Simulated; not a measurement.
**YSb under changes of volume**

One of the cells (29.647 Å³/atom); the others are scaled copies at fixed shape and fractional positions:

```xyz
2
Lattice="0.0000 3.0950 3.0950 3.0950 0.0000 3.0950 3.0950 3.0950 0.0000" Properties=species:S:1:pos:R:3 pbc="T T T"
Sb    0.0000    0.0000    0.0000
Y     3.0950    3.0950    3.0950
```

- Program: an electronic-structure code
- Functional: PBEsol
- Potentials or basis: built-in PAW
- Cutoff: 420 eV (not typed: the program's choice for these potentials)
- k mesh: 8 × 8 × 8
- Occupations: fermi-dirac, width 0.05 eV
- Spin: no spin polarisation

```tsv
volume (Å³/atom)	energy over the lowest point (meV/atom)	pressure (GPa)
27.868	4.16	1.9
28.461	0.00	0.4
29.054	1.03	-0.9
29.647	6.76	-2.1
30.240	?	?
30.833	30.50	-4.2
31.426	47.72	-5.1
```

Problem. What does the run at 30.240 Å³/atom give?

Solution. Energy over the lowest point 16.72 meV/atom; pressure -3.2 GPa.

Worked out: A Birch-Murnaghan fit of order 3 (a polynomial in V^(-2/3)) to the other rows has its minimum at 28.63 Å³/atom with B0 = V·E''(V) = 66 GPa and B' = 4.0. It gives 16.72 meV/atom at 30.240 Å³/atom, against the run's 16.72, and -dE/dV = -3.2 GPa, against -3.2.

Energies are extrapolated to zero smearing.

Caveats: the PAW data sets come from PBE, with cores solved anew for the run's functional, which leaves a small shift of forces and pressure.

Timing: 7 timed runs behind this (PBEsol single point; inputs of 2 atoms) took 0.57 to 0.91 s of wall time each (median 0.67 s), on 2 threads of Intel Xeon 6975P-C (Granite Rapids). Launch command: `dft run input.yaml --threads 2 --pin off --max-ram 5632MiB --backend cpu --events-out ev --progress --plain --runs-dir out`. The hosts were shared with other jobs. The program was a development build.
